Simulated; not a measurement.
Runs of the program on Mg3Si. The structure is orthorhombic, space group Pmm2 (No. 25). The conventional cell has a = 3.127 Å, b = 4.935 Å, c = 5.196 Å, α = 90.00°, β = 90.00°, γ = 90.00°. Si (site symmetry mm2) has 10 Mg at 2.98 to 3.05 Å and 2 Si at 3.13 Å as nearest neighbours. Mg (site symmetry mm2) has 10 Mg at 2.97 to 3.13 Å and 2 Si at 2.98 Å as nearest neighbours. Mg (site symmetry mm2) has 8 Mg at 2.97 to 3.13 Å and 4 Si at 3.04 Å as nearest neighbours. Mg (site symmetry mm2) has 4 Si at 3.02 to 3.05 Å and 8 Mg at 3.04 to 3.13 Å as nearest neighbours. The cell comes from a database or a generator and needn't be the stable form of this composition.

```tsv
task	level	cell	cutoff (eV)	gap on the mesh (eV)	pressure (GPa)	relaxed volume (Å³/atom)	largest force (eV/Å)
relaxation of cell and atoms	PBEsol	relaxed	420	none	0.0	19.47	0.01
single point	PBEsol	as given	420	none	-1.2	-	0.03
relaxation of cell and atoms	PBEsol+D4	relaxed	420	none	0.0	(a)	-
single point	PBE	as given	420	none	-0.1	-	0.03
```

Alike in all rows: potentials or basis built-in PAW; no spin polarisation; k mesh 9 × 6 × 5; smearing fermi-dirac 0.05 eV.

Problem. Estimate the missing entries.

Solution. (a) 19.20.

Caveats: the PAW data sets come from PBE, with cores solved anew for the run's functional, which leaves a small shift of forces and pressure (some runs); the plane-wave basis is chosen anew once the cell has moved, so the energies of steps on either side of that aren't comparable (some runs); pairwise dispersion overbinds metals, which lowers pressure and volume (some runs).

A k mesh can miss the band edges.

A gap of «none» marks a metal or a gap under the smearing width.

Not every run made on this cell is shown here.

Wall-clock times with 4 atoms in the input: PBE single point, 2.5 s on 2 threads; PBEsol single point, 6.4 s on one thread; PBEsol cell relaxation, 49 s on 2 threads; PBEsol+D4 cell relaxation, 51 s on 2 threads. They ran on various AMD EPYC, Arm Neoverse and Intel Xeon processors. Launch command of the longest: `dft run input.yaml --threads 2 --pin off --max-ram 5632MiB --backend cpu --events-out ev --progress --plain --runs-dir out`. Each time covers all that its run computed. The hosts were shared, and the program was a development build.
